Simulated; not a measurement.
# Telling polymorphs of Al₂O₃ apart by Al-27

All values are calculated (DFT, PBE, plane waves and PAW, scalar-relativistic, 420 eV cutoff), not measured. Q(Al-27) = 146.6 mb, I = 5/2. The cells come from the Materials Project (computed, not necessarily observed phases), with the atoms as given. Spin–orbit coupling is left out.

Q: Rank the structures by their largest Al-27 |C_Q|, smallest first.
A. R-3c, 10 atoms in the cell run; Al site: 6 O at 1.87–1.99 Å
B. P2_1/m, 30 atoms in the cell run; Al sites: (1) 6 O at 1.86–1.97 Å. (2) 4 O at 1.78–1.89 Å; also 3 O at 2.42–2.94 Å. (3) 6 O at 1.93–1.97 Å. (4) 4 O at 1.79–1.83 Å; also 2 O at 2.41 Å. (5) 6 O at 1.79–2.01 Å. (6) 6 O at 1.78–2.30 Å.
C. Pbcn, 20 atoms in the cell run; Al site: 6 O at 1.87–2.03 Å

A: A (1.90 MHz), C (4.56 MHz), B (12.0 MHz).

Cost: 3 timed runs behind this (inputs of 10 to 30 atoms) needed 5.2 to 38 s of wall time each, on one thread of various AMD EPYC and Arm Neoverse processors. The hosts were shared with other jobs. The program was a development build.
